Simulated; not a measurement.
# CrCuSe2 (R3m): band structure with PBEsol

Aim: the band structure of CrCuSe2 with PBEsol.

Program: an electronic-structure code. These are calculated values, not measurements. Logs are shortened: lines on timing, memory, paths and dates and some standing lists are left out, and cuts for length are marked.

### 1 The structure

The structure is trigonal, space group R3m (No. 160). Conventional cell: a = 3.676 Å, b = 3.676 Å, c = 19.370 Å, α = 90.00°, β = 90.00°, γ = 120.00°. Se (site symmetry 3m) has 3 Cu at 2.54 Å and 3 Cr at 2.54 Å as nearest neighbours. Around Se (site symmetry 3m) lie 1 Cu at 2.27 Å and 3 Cr at 2.54 Å. Around Cu (site symmetry 3m) lie 4 Se at 2.27 to 2.54 Å. Around Cr (site symmetry 3m) lie 6 Se at 2.54 Å and 1 Cu at 2.79 Å.

### 2 Band structure, PBEsol, collinear spin, ferromagnetic start

File input.yaml:

```yaml
crystal:
  lattice:
    - [1.838, 1.0611697948, 6.4566666667]
    - [-1.838, 1.0611697948, 6.4566666667]
    - [0.0, -2.1223395895, 6.4566666667]
  atoms:
    - { symbol: Se, position: [0.261, 0.261, 0.261] }
    - { symbol: Se, position: [0.739, 0.739, 0.739] }
    - { symbol: Cu, position: [0.856, 0.856, 0.856], spin: 0.6 }
    - { symbol: Cr, position: [0.0, 0.0, 0.0], spin: 3.0 }
hamiltonian:
  xc: pbesol
  pseudopotentials: { kind: paw }
magnetization:
  spin_polarized: true
kpoints:
  mp_grid: { grid: [9, 9, 9] }
  band_path:
    path:
      - [[0.0, 0.0, 0.0], [0.5, 0.0, 0.0], [0.5, 0.1846745127, -0.1846745127]]
      - [[0.8153254873, 0.5, 0.1846745127], [0.5, 0.5, 0.5], [0.0, 0.0, 0.0], [0.3423372563, 0.0, -0.3423372563]]
      - [[0.6576627437, 0.3423372563, 0.0], [0.5, 0.5, 0.0], [0.6576627437, 0.6576627437, 0.1846745127], [0.5, 0.5, 0.5]]
      - [[0.5, 0.0, 0.0], [0.8153254873, 0.3423372563, 0.3423372563]]
    npoints: 14
scf:
  occupations: { method: fermi_dirac, width: 0.05 }
  n_extra_bands: 10
output:
  forces: true
  stress: true
  eigenvalues: true
  fatbands: true
```

Potentials or basis: built-in PAW.

Run with:

```
> dft run input.yaml --threads 2 --pin off --max-ram 5632MiB --backend cpu --events-out ev --progress --plain --runs-dir out
```

What it wrote:

```text
Warning: RAYON_NUM_THREADS=2 ignored (pool sized by the plan → 2); use --threads N
basis.fft_grid_basis auto: the FFT boxes are laid along the combinations [[1, 0, -1], [0, 1, -1], [0, 0, 1]] of the cell's own vectors, 3.676, 3.676 and 6.797 Å long. The dense box has 25×25×48 points. Along the cell's own vectors, as sized, it would have 48×48×48, 3.69 times as many. Of the 6 symmetry operations that the crystal satisfies within crystal.symmetry.tolerance (time reversal apart; of a slab, those that keep its plane) the dense box along the cell's own vectors carries 6, and the one as laid loses 4 of those. basis.fft_grid_basis: typed keeps the cell's own vectors: state it where this run's energies or levels are differenced outside the engine with another run's, or held beside a run that keeps those vectors.
scf.n_extra_bands = 10 over 33 filled bands (N_el = 65.0): the run solves 43 bands
Engine: dft, aarch64-unknown-linux-gnu
Pseudopotentials: kind: paw
Pseudopotential: Se, paw, valence charge 16, recommended cutoff 420 eV (normal), Se.paw
Pseudopotential: Cu, paw, valence charge 19, recommended cutoff 420 eV (normal), Cu.paw
Pseudopotential: Cr, paw, valence charge 14, recommended cutoff 420 eV (normal), Cr.paw
Functional definition: PBEsol
  exchange = pbesol_x
  correlation = pbesol_c
Crystal: 4 atoms, lattice volume = 75.560 Å³
Basis set: ecut = 420 eV, 1479 PW (Γ), FFT grids on a1−a3, a2−a3, a3, exchange–correlation on 50×50×96 points (8 copies of the dense FFT grid, shifted against one another)
Bands: 43, of which v1, the nominal top of the filled ones, is band 33 counted from 1 (32 counted from 0)
Symmetry: 6 space group operations
Space group: R3m (ITA 160), of the structure as read, at distance tolerance 4.2e-5 Å
Magnetic group: BNS 160.65 (UNI 1295), of the structure as read, at distance tolerance 4.2e-5 Å
k-points: 85 of 729 (time reversal used)
Non-local potential: Se, projectors of the file, l = 0: 2, l = 1: 2, l = 2: 3, l = 3: 1
Non-local potential: Cu, projectors of the file, l = 0: 3, l = 1: 2, l = 2: 3, l = 3: 1
Non-local potential: Cr, projectors of the file, l = 0: 3, l = 1: 2, l = 2: 3, l = 3: 1
PAW form: soft (Blöchl's): semilocal exchange-correlation on the pseudo side does not see the compensation charge
PAW frozen core: Se, regenerated for the run's functional, and the local potential with it (the file was generated under x = pbe(κ = 0.804, μ = 0.2195149727645171), c = pbe(β = 0.06672455060314922))
PAW frozen core: Cu, regenerated for the run's functional, and the local potential with it (the file was generated under x = pbe(κ = 0.804, μ = 0.2195149727645171), c = pbe(β = 0.06672455060314922))
PAW frozen core: Cr, regenerated for the run's functional, and the local potential with it (the file was generated under x = pbe(κ = 0.804, μ = 0.2195149727645171), c = pbe(β = 0.06672455060314922))
PAW one-centre angular grid: Se, 590 points (default); XC on 64 Gauss nodes
PAW one-centre angular grid: Cu, 590 points (default); XC on 64 Gauss nodes
PAW one-centre angular grid: Cr, 590 points (default); XC on 64 Gauss nodes
Initial density: superposition of atomic densities (chi_scale 0.1, normalization cell, long waves kept (reshape's long-wave potential 0.10 eV rms))
Starting moments: Σ|m| = 3.6 μB on 2 of 4 sites
Initial wavefunctions: pseudopotential atomic-orbital guess
Functional: x = pbesol(κ = 0.804, μ = 0.12345679012345678), c = pbesol(β = 0.046)
SCF iter   1: F=—  HF=-20788.621698 eV  |F-HF|=—  |Δ(HF+E_count)|=         —  Δρ=6.68e-2 (↑6.68e-2 ↓4.46e-2)  dr2=1.28e1  dr2_m=3.02e-1  M=2.937 μB ∫|m|=3.335 μB  β_m=0.30  ethr=3.10e-3  ⟨swp⟩=5.2  Hψ=24538  notcnv=0  defer=17
Mixer restart at iter 1: flushing history
preconditioner: auto → Kerker (q_TF=auto, 2.661 Å⁻¹)  [metal: Δε(μ)=0.006 eV  Ē_g=9.051 eV  σ=0.050 eV  W_gap=0.03  n_scr=28 (ndim 8)  ℏωp=23.0 eV  f_vac=0.043  D(μ)=1.92/eV (n_scr^D=16)]
spin=Collinear: Kerker preconditioning applied to the charge; magnetization (m = ρ↑ − ρ↓) channel mixes plain (no charge-response kernel on spin).
SCF iter   2: F=—  HF=-20788.174350 eV  |F-HF|=—  |Δ(HF+E_count)|=   4.47e-1  Δρ=2.95e-2 (↑2.95e-2 ↓2.44e-2)  dr2=2.10e0  dr2_m=1.35e-1  M=2.992 μB ∫|m|=3.311 μB  β_m=0.29  ethr=3.10e-3  ⟨swp⟩=2.1  Hψ=15216  notcnv=0  defer=521
SCF iter   3: F=—  HF=-20787.826341 eV  |F-HF|=—  |Δ(HF+E_count)|=   3.48e-1  Δρ=1.94e-2 (↑1.94e-2 ↓1.49e-2)  dr2=1.79e0  dr2_m=7.54e-2  M=2.986 μB ∫|m|=3.328 μB  β_m=0.37  ethr=3.10e-3  ⟨swp⟩=2.0  Hψ=11104  notcnv=0  defer=549
SCF iter   4: F=—  HF=-20787.550870 eV  |F-HF|=—  |Δ(HF+E_count)|=   2.75e-1  Δρ=7.29e-3 (↑6.04e-3 ↓7.29e-3)  dr2=3.31e-1  dr2_m=5.51e-3  M=2.997 μB ∫|m|=3.358 μB  β_m=0.50  ethr=2.75e-3  ⟨swp⟩=2.0  Hψ=8501  notcnv=0  defer=549
SCF iter   5: F=—  HF=-20787.555502 eV  |F-HF|=—  |Δ(HF+E_count)|=   4.63e-3  Δρ=6.09e-3 (↑6.09e-3 ↓4.67e-3)  dr2=8.63e-2  dr2_m=8.21e-4  M=2.999 μB ∫|m|=3.370 μB  β_m=0.75  ethr=5.10e-4  ⟨swp⟩=2.1  Hψ=10154  notcnv=0  defer=609
SCF iter   6: F=—  HF=-20787.553981 eV  |F-HF|=—  |Δ(HF+E_count)|=         —  Δρ=1.75e-3 (↑1.75e-3 ↓1.36e-3)  dr2=8.00e-3  dr2_m=5.74e-4  M=3.000 μB ∫|m|=3.379 μB  β_m=0.75  ethr=1.33e-4  ⟨swp⟩=2.1  Hψ=10463  notcnv=0  defer=642
Mixer restart at iter 6: flushing history
SCF iter   7: F=—  HF=-20787.556228 eV  |F-HF|=—  |Δ(HF+E_count)|=   2.25e-3  Δρ=2.71e-3 (↑2.71e-3 ↓2.31e-3)  dr2=1.67e-2  dr2_m=8.91e-5  M=3.000 μB ∫|m|=3.383 μB  β_m=0.75  ethr=1.23e-5  ⟨swp⟩=2.0  Hψ=14320  notcnv=0  defer=639
SCF iter   8: F=—  HF=-20787.555339 eV  |F-HF|=—  |Δ(HF+E_count)|=   8.90e-4  Δρ=1.10e-3 (↑1.10e-3 ↓1.08e-3)  dr2=4.30e-3  dr2_m=4.14e-6  M=3.000 μB ∫|m|=3.381 μB  β_m=0.67  ethr=1.23e-5  ⟨swp⟩=2.0  Hψ=14079  notcnv=0  defer=639
SCF iter   9: F=—  HF=-20787.554625 eV  |F-HF|=—  |Δ(HF+E_count)|=   7.13e-4  Δρ=3.61e-4 (↑3.61e-4 ↓3.11e-4)  dr2=1.59e-3  dr2_m=3.90e-6  M=3.000 μB ∫|m|=3.383 μB  β_m=0.68  ethr=6.61e-6  ⟨swp⟩=2.0  Hψ=9247  notcnv=0  defer=639
SCF iter  10: F=—  HF=-20787.554493 eV  |F-HF|=—  |Δ(HF+E_count)|=   1.32e-4  Δρ=2.17e-4 (↑2.17e-4 ↓2.05e-4)  dr2=4.01e-4  dr2_m=2.98e-7  M=3.000 μB ∫|m|=3.382 μB  β_m=0.77  ethr=2.44e-6  ⟨swp⟩=1.5  Hψ=9908  notcnv=0  defer=639
SCF iter  11: F=—  HF=-20787.554499 eV  |F-HF|=—  |Δ(HF+E_count)|=   5.91e-6  Δρ=2.25e-4 (↑2.20e-4 ↓2.25e-4)  dr2=1.69e-4  dr2_m=1.42e-6  M=3.000 μB ∫|m|=3.383 μB  β_m=0.84  ethr=6.17e-7  ⟨swp⟩=2.7  Hψ=12046  notcnv=0  defer=639
SCF iter  12: F=—  HF=-20787.554478 eV  |F-HF|=—  |Δ(HF+E_count)|=   2.06e-5  Δρ=4.06e-5 (↑4.06e-5 ↓2.30e-5)  dr2=5.34e-6  dr2_m=9.37e-8  M=3.000 μB ∫|m|=3.383 μB  β_m=0.92  ethr=2.60e-7  ⟨swp⟩=2.0  Hψ=9173  notcnv=0  defer=639
SCF iter  13: F=—  HF=-20787.554487 eV  |F-HF|=—  |Δ(HF+E_count)|=   8.47e-6  Δρ=6.21e-5 (↑6.21e-5 ↓2.02e-5)  dr2=4.50e-6  dr2_m=3.44e-7  M=3.000 μB ∫|m|=3.383 μB  β_m=0.92  ethr=8.22e-9  ⟨swp⟩=2.0  Hψ=12723  notcnv=0  defer=639
SCF iter  14: F=—  HF=-20787.554487 eV  |F-HF|=—  |Δ(HF+E_count)|=   5.99e-8  Δρ=1.04e-5 (↑1.04e-5 ↓7.84e-6)  dr2=2.83e-7  dr2_m=2.93e-9  M=3.000 μB ∫|m|=3.383 μB  β_m=0.96  ethr=6.92e-9  ⟨swp⟩=2.0  Hψ=9750  notcnv=0  defer=639
SCF iter  15: F=—  HF=-20787.554487 eV  |F-HF|=—  |Δ(HF+E_count)|=   6.63e-8  Δρ=7.17e-6 (↑7.17e-6 ↓5.09e-6)  dr2=1.51e-7  dr2_m=1.61e-9  M=3.000 μB ∫|m|=3.383 μB  β_m=0.98  ethr=4.35e-10  ⟨swp⟩=1.0  Hψ=7310  notcnv=0  defer=639
SCF iter  16: F=—  HF=-20787.554487 eV  |F-HF|=—  |Δ(HF+E_count)|=   1.46e-8  Δρ=3.69e-6 (↑3.69e-6 ↓1.99e-6)  dr2=3.28e-8  dr2_m=8.72e-10  M=3.000 μB ∫|m|=3.383 μB  β_m=0.99  ethr=2.33e-10  ⟨swp⟩=2.0  Hψ=10301  notcnv=0  defer=639
SCF iter  17: F=-20787.554487 eV  HF=-20787.554487 eV  |F-HF|=2.28e-8  |Δ(HF+E_count)|=   4.69e-9  Δρ=2.63e-6 (↑2.63e-6 ↓1.81e-6)  dr2=2.12e-8  dr2_m=1.58e-10  M=3.000 μB ∫|m|=3.383 μB  ethr=5.05e-11  ⟨swp⟩=7.8  Hψ=31001  notcnv=0
SCF 1 converged in 17 iterations: F = -20787.554487 eV  dr2 = 2.12e-8
NSCF: frozen V_eff on 130 k-points
SCF converged after 17 iterations
Magnetization: 3.0003 μB (34.0002 up, 30.9998 down)
Absolute magnetization: 3.3884 μB (∫|ρ↑−ρ↓|, with the PAW one-centre terms)
Spin contamination: 0.1083 ħ² per cell (⟨S²⟩ above its minimum at these occupations)
Per-site moments (μB) at R_I (Å): [(-0.03186353050048983, 1.046106693366998), (-0.07282540461518401, 0.9348446250048265), (-0.005117926390627911, 0.9348446250048265), (2.8063088934348515, 1.0490319610330265)]
Free energy (F): -20787.554487 eV
Harris-Foulkes:  -20787.554487 eV  (|F-HF|=2.28e-8)
Internal energy: -20787.551578 eV  (E = F + TS)
E sigma→0 (E₀):  -20787.553032 eV
Entropy (-TS):   -0.002909 eV (-0.727 meV/atom)
Fermi energy:    11.063781 eV
--- Per-component energies (eV) ---
  E_band       = -1410.530650
  E_kinetic    = 879.933850
  E_local      = -11431.841330  (includes V_loc(G=0)·N_el)
  E_nonlocal   = -699.465002
  E_hartree    = 5299.499020
  E_xc         = -431.854941
  E_vxc        = -485.976870  (∫ρ·V_xc dr)
  E_paw        = -6540.826566  (= ΣΔE_a)
  E_vpaw       = -272.184588  (= ΣTr[D̂ρ^β])
  E_aug_tail   = -0.000601  (compensation charges beyond the density's cutoff)
  E_ewald      = -7865.379111
  E_core_change = 2.383103  (= ΣΔE_core)
  E_smearing   = -0.002909  (= −TS)
  E_closure    = 0.000000  (closes the sum)
  Σ components = -20787.554487   (vs F -20787.554487, Δ=0.00e0)
--- Forces (eV/Å), atoms counted from 1 ---
  atom   1  Se    -0.00000000    -0.00000000    -0.52726123
  atom   2  Se    -0.00000000    -0.00000000    -0.80685045
  atom   3  Cu     0.00000000     0.00000000     0.61026995
  atom   4  Cr     0.00000000     0.00000000     0.72382590
  max |Σ_I F_I| component: 1.58e-5 eV/Å
--- Stress (GPa, compression-positive) ---
       -2.409666       0.000000      -0.000000
        0.000000      -2.409666      -0.000000
       -0.000000      -0.000000      -3.312765
  P = ⅓ Tr σ = -2.7107 GPa (-27.107 kbar)
--- Band table (eV; the first three rows and the last of 170) ---
  k-point 0 ↑: bands = ["-100.8600", "-61.7258", "-58.5111", "-58.3634", "-58.3634", "-37.1669", "-37.1669", "-37.1582", "-37.1582", "-37.1495", "-36.7535", "-36.7439", "-36.7439", "-36.7236", "-36.7236", "-33.2117", "-33.1960", "-33.1960", "-3.7455", "-2.2642", "4.3235", "7.1300", "7.1300", "7.4045", "8.1169", "8.1169", "8.5939", "8.5939", "9.3651", "9.3651", "9.3662", "10.5532", "11.0243", "11.0243", "12.6972", "12.6972", "12.9646", "15.4678", "17.7529", "17.7529", "18.3897", "19.7560", "19.7560"]
  k-point 1 ↑: bands = ["-100.8600", "-61.7257", "-58.5111", "-58.3635", "-58.3634", "-37.1668", "-37.1667", "-37.1582", "-37.1582", "-37.1495", "-36.7534", "-36.7439", "-36.7439", "-36.7236", "-36.7235", "-33.2113", "-33.1981", "-33.1965", "-3.6307", "-2.2210", "4.4830", "6.8476", "7.1242", "7.3730", "7.8983", "8.1041", "8.5690", "8.6175", "9.2228", "9.2902", "9.3591", "10.4779", "10.7388", "11.0166", "12.0290", "12.5472", "13.8146", "16.1204", "17.3712", "18.1834", "18.5766", "18.9770", "19.7947"]
  k-point 2 ↑: bands = ["-100.8600", "-61.7254", "-58.5111", "-58.3636", "-58.3635", "-37.1668", "-37.1664", "-37.1583", "-37.1583", "-37.1493", "-36.7533", "-36.7440", "-36.7439", "-36.7236", "-36.7231", "-33.2101", "-33.2032", "-33.1976", "-3.3130", "-2.1107", "4.9225", "6.1719", "6.9554", "7.0862", "7.5754", "8.0713", "8.5275", "8.6802", "8.9202", "9.2061", "9.2865", "10.0890", "10.5617", "10.8535", "11.6021", "12.3121", "14.8207", "16.1913", "17.2257", "18.3862", "18.9650", "19.0480", "19.9386"]
  k-point 84 ↓: bands = ["-100.8701", "-58.7648", "-58.5019", "-58.3826", "-58.3825", "-37.1739", "-37.1738", "-37.1638", "-37.1638", "-37.1557", "-36.7683", "-36.7596", "-36.7596", "-36.7440", "-36.7439", "-30.3541", "-30.2494", "-30.2475", "-3.4205", "-2.5452", "5.7571", "6.4974", "7.3460", "7.5283", "8.3605", "8.4682", "8.5790", "9.1637", "9.2248", "9.8004", "10.1150", "12.0217", "12.2705", "12.8382", "13.4609", "14.0589", "15.8597", "16.4568", "17.4756", "18.1820", "19.0140", "19.1174", "19.9618"]
```

Wall time 97 s (2 threads of Arm Neoverse V1, shared host); peak memory 0.65 GiB.

What came out:

```
Free energy             : -20787.5545 eV
Pressure                : -2.7 GPa
Largest force           : 0.807 eV/Å
Band gap on the k mesh  : 0.10 eV, indirect (least direct gap 0.45 eV)
Band gap along the path : 0.01 eV, indirect (least direct gap 0.57 eV)
Net moment              : 3.00 μB per cell
Absolute moment         : 3.39 μB per cell
Site moments            : Se -0.03, -0.07; Cu -0.01; Cr +2.81 μB
```

Forces on the atoms (eV/Å):
```
Se   0.000  0.000 -0.527
Se   0.000  0.000 -0.807
Cu   0.000  0.000  0.610
Cr   0.000  0.000  0.724
```

Levels at the corners of the path, in eV from the valence-band top:
Spin up:
| point | band 30 | band 31 | band 32 | band 33 | band 34 | band 35 | band 36 | band 37 | band 38 | band 39 |
| --- | --- | --- | --- | --- | --- | --- | --- | --- | --- | --- |
| Γ | -1.66 | -1.66 | -0.47 | 0.00 | 0.00 | 1.67 | 1.67 | 1.94 | 4.44 | 6.73 |
| L | -1.96 | -1.62 | -1.27 | -1.22 | -1.05 | 0.66 | 1.09 | 3.99 | 4.77 | 5.03 |
| B1 | -2.01 | -1.66 | -1.41 | -1.04 | -0.89 | 0.40 | 1.03 | 3.41 | 4.22 | 6.23 |
| B | -2.01 | -1.66 | -1.41 | -1.04 | -0.89 | 0.40 | 1.03 | 3.41 | 4.22 | 6.23 |
| Z | -1.56 | -1.56 | -0.59 | -0.59 | -0.43 | 2.01 | 2.01 | 3.56 | 5.11 | 5.57 |
| Γ | -1.66 | -1.66 | -0.47 | 0.00 | 0.00 | 1.67 | 1.67 | 1.94 | 4.44 | 6.73 |
| X | -2.03 | -1.67 | -1.43 | -1.03 | -0.86 | 0.36 | 1.01 | 3.37 | 4.86 | 5.48 |
| Q | -2.03 | -1.67 | -1.43 | -1.03 | -0.86 | 0.36 | 1.01 | 3.37 | 4.86 | 5.48 |
| F | -1.93 | -1.73 | -1.46 | -1.26 | -1.09 | 1.54 | 1.81 | 2.38 | 2.76 | 5.63 |
| P1 | -1.76 | -1.75 | -1.52 | -1.24 | -1.05 | 1.08 | 1.64 | 2.68 | 3.35 | 5.70 |
| Z | -1.56 | -1.56 | -0.59 | -0.59 | -0.43 | 2.01 | 2.01 | 3.56 | 5.11 | 5.57 |
| L | -1.96 | -1.62 | -1.27 | -1.22 | -1.05 | 0.66 | 1.09 | 3.99 | 4.77 | 5.03 |
| P | -1.76 | -1.75 | -1.52 | -1.24 | -1.05 | 1.08 | 1.64 | 2.68 | 3.35 | 5.70 |
Spin down:
| point | band 28 | band 29 | band 30 | band 31 | band 32 | band 33 | band 34 | band 35 |
| --- | --- | --- | --- | --- | --- | --- | --- | --- |
| Γ | -2.18 | -0.79 | -0.02 | -0.02 | 0.96 | 0.96 | 1.11 | 2.23 |
| L | -2.15 | -2.04 | -1.88 | -1.18 | 0.47 | 1.69 | 1.80 | 2.36 |
| B1 | -2.21 | -2.00 | -1.72 | -1.43 | 1.15 | 1.47 | 1.75 | 1.91 |
| B | -2.21 | -2.00 | -1.72 | -1.43 | 1.15 | 1.47 | 1.75 | 1.91 |
| Z | -1.83 | -1.83 | -0.61 | -0.61 | 0.97 | 0.97 | 1.60 | 3.16 |
| Γ | -2.18 | -0.79 | -0.02 | -0.02 | 0.96 | 0.96 | 1.11 | 2.23 |
| X | -2.22 | -1.99 | -1.75 | -1.44 | 1.16 | 1.51 | 1.73 | 1.88 |
| Q | -2.22 | -1.99 | -1.75 | -1.44 | 1.16 | 1.51 | 1.73 | 1.88 |
| F | -2.10 | -1.93 | -1.58 | -1.50 | 0.15 | 1.74 | 1.84 | 2.78 |
| P1 | -2.11 | -1.95 | -1.63 | -1.45 | 0.22 | 1.74 | 1.80 | 2.52 |
| Z | -1.83 | -1.83 | -0.61 | -0.61 | 0.97 | 0.97 | 1.60 | 3.16 |
| L | -2.15 | -2.04 | -1.88 | -1.18 | 0.47 | 1.69 | 1.80 | 2.36 |
| P | -2.11 | -1.95 | -1.63 | -1.45 | 0.22 | 1.74 | 1.80 | 2.52 |

Caveat: the k mesh misses the band edges, so the gap on the mesh is wider than the one along the path; only a ferromagnetic start was run, and an antiferromagnetic order may lie lower in energy; the PAW data sets come from PBE, with cores solved anew for the run's functional, which leaves a small shift of forces and pressure. A hybrid or GW would open this gap; PBEsol tends to underestimate it.
